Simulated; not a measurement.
Below is a relaxed structure of AlAs. The cell was found from a structure generator's guess, not taken from experiment.

The calculation used DFT PBE, scalar-relativistic, plane waves, PAW. Cutoff 420 eV, Γ-centred mesh, Gaussian smearing, no spin polarisation.

```cif
data_structure
_symmetry_space_group_name_H-M 'P 1'
_symmetry_Int_Tables_number 1
_cell_length_a 3.7497
_cell_length_b 3.7497
_cell_length_c 3.7497
_cell_angle_alpha 60.000
_cell_angle_beta 60.000
_cell_angle_gamma 60.000
_cell_volume 37.28
loop_
_atom_site_label
_atom_site_type_symbol
_atom_site_fract_x
_atom_site_fract_y
_atom_site_fract_z
_atom_site_occupancy
Al1 Al 0.50000 0.50000 0.50000 1
As1 As 0.00000 0.00000 0.00000 1
```

Formation energies are uncorrected and refer to the elements' standard structures at the same level.

Q: What space group does it have?

A: Fm-3m (No. 225), the rock salt type. Conventional cell: a = 5.303 Å. Al is surrounded by 6 As at 2.65 Å; As has 6 Al at 2.65 Å.

Q: What is its formation energy per atom?

A: −0.21 eV/atom.

Q: Is it a metal?

A: Yes, bands cross the Fermi level on the 18×18×18 mesh.

The last run used an 18×18×18 mesh for its 2-atom cell and Gaussian smearing of 0.10 eV. The reference form of As is held partly by dispersion forces, which this level lacks. Symmetry constrained the relaxation, so the result can be a saddle point. Another cell of AlAs relaxed alike, in F-43m (a cell as deposited in COD), lies 279 meV/atom lower, so this cell isn't the stable form at this level.

Wall time of the runs with 2 atoms in the input, where recorded: PBE single point, 1.3 s; PBE cell relaxation (3 runs), 8.2 to 22 s each. They ran on one thread of Arm Neoverse V1. Launch command: `dft run input.yaml --threads 1 --pin off --max-ram 2560MiB --backend cpu --events-out ev --progress --plain --runs-dir out`. The times give a sense of scale, and aren't a controlled comparison. The hosts were shared with other jobs. The program was a development build.
